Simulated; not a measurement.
This script drives the program, Python API.

Script `dfpt_alas.py`:
```python
"""DFPT phonons of AlAs."""

from pathlib import Path
import warnings

import dft as az
import numpy as np

warnings.simplefilter("ignore", az.DeckWarning)

lattice = az.Lattice.of(
    (4.00239405, 0.0, 0.0),
    (-2.00119703, 3.46617492, 0.0),
    (0.0, 0.0, 6.577805),
)
sites = [
    ("Al", (1 / 3, 2 / 3, 0.000683)),
    ("Al", (2 / 3, 1 / 3, 0.500683)),
    ("As", (1 / 3, 2 / 3, 0.375317)),
    ("As", (2 / 3, 1 / 3, 0.875317)),
]
cell = az.Crystal(lattice=lattice)
for symbol, position in sites:
    cell = cell.atom(symbol, position)

calc = (
    cell.calculation()
    .functional(az.Functional.LDA)
    .occupations("Fixed")
    .kpoints(6, 6, 4)
    .phonons("dfpt", points=[(0, 0, 0), (0.5, 0.5, 0.5)])
)
result = calc.run(threads=1, runs_dir="runs")
ph = result.phonons

for q in ph.qpoints:
    thz = np.asarray(q.omega_inv_cm) / 33.35641
    print("q = ({:.2f}, {:.2f}, {:.2f})".format(*q.q_frac), np.round(thz, 2) + 0.0, "THz")
```

It is started by `python dfpt_alas.py`. Estimate its wall time and peak memory on 1 thread of Arm Neoverse V1 (shared host).

It took about 98 s, with a peak of 0.73 GiB, for 1 run of the engine.

```console
$ python dfpt_alas.py
q = (0.00, 0.00, 0.00) [ 0.    0.    0.    2.11  2.11  6.18 10.06 10.06 10.31 10.44 10.44 10.6 ] THz
q = (0.50, 0.50, 0.50) [ 2.68  2.68  2.76  2.76  6.08  6.08  9.61  9.61  9.75  9.75 11.15 11.15] THz
```

Reading the output:
- The cell isn't relaxed first, so the values belong to this volume.
- No non-analytic term is added, so at the zone centre the longitudinal optical modes of a polar crystal aren't split off.
- This cell is a computed structure, which may not be the phase found in nature.
- The structure is taken as given; imaginary modes can come from an unrelaxed or unstable start.
